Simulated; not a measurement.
## TiAl3: the effect of functional

The system is TiAl3.

```
Ti Al
1.0
    -1.94859    1.94859    4.36462
     1.94859   -1.94859    4.36462
     1.94859    1.94859   -4.36462
Ti Al
1 3
Cartesian
  0.0000 0.0000 0.0000
  1.9486 0.0000 2.1823
  0.0000 1.9486 2.1823
  0.0000 0.0000 4.3646
```

The cell comes from a database or a generator and needn't be the stable form of this composition.

The cell isn't the ideal one: volume scaled by 1.06.

Alike in all runs:

```yaml
Program: an electronic-structure code
Task: single point
Potentials_or_basis: all-electron LAPW, scalar-relativistic
Cutoff: 187 eV (chosen from the basis error)
Basis_error_allowed: 0.002 eV/atom
k_mesh: 10 × 10 × 10
Occupations: fermi-dirac, width 0.05 eV
Spin: no spin polarisation
```

```tsv
functional	pressure (GPa)
LDA	?
PBEsol	-6.2
r2SCAN	-5.8
```

Problem. What does the run with functional LDA give?

Solution. Pressure -8.8 GPa.

Wall times with 4 atoms in the input: PBEsol single point, 15 s; LDA single point, 15 s; r2SCAN single point, 16 s. They ran on 2 threads of Arm Neoverse V2. Each time covers all that its run computed. The hosts were shared with other jobs. The program was a development build.
